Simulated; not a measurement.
Take a crystal in which Rh has been replaced by Co on all its sites, with the cell rescaled by a rough guess (in some cases also distorted within its space group) and nothing relaxed:

```yaml
crystal:
  lattice:
    - [3.09626, 0.00000, 0.00000]
    - [0.00000, 3.09626, 0.00000]
    - [0.00000, 0.00000, 3.09626]
  atoms:
    - { symbol: Ti, position: [0.50000, 0.50000, 0.50000] }
    - { symbol: Co, position: [0.00000, 0.00000, 0.00000] }
```

Computed with DFT PBE, scalar-relativistic, plane waves, PAW.

Plane waves to 420 eV, a k mesh through Γ of 14×14×14 on the computed 2-atom cell and Gaussian smearing (0.10 eV); collinear spin from starting moments -0.14 1.3 μB.

Q: What pressure does the cell carry?

A: The pressure is -14.3 GPa (positive in compression), so the cell would contract.

Q: Is it a metal on this mesh?

A: Yes, a band crosses the Fermi level.

Q: What is its energy against the elements in their standard states?

A: -0.327 eV/atom at this unrelaxed geometry, with the elements in the same functional.

Q: What moments result?

A: Ti1 -0.14, Co2 1.17 μB.

Cost: 3 timed runs behind this (inputs of 2 atoms) took 5.6 to 45 s of wall time each, on 1 to 4 threads (processor not recorded). For example: PBE single point, 13 s on one thread. The program was a development build.
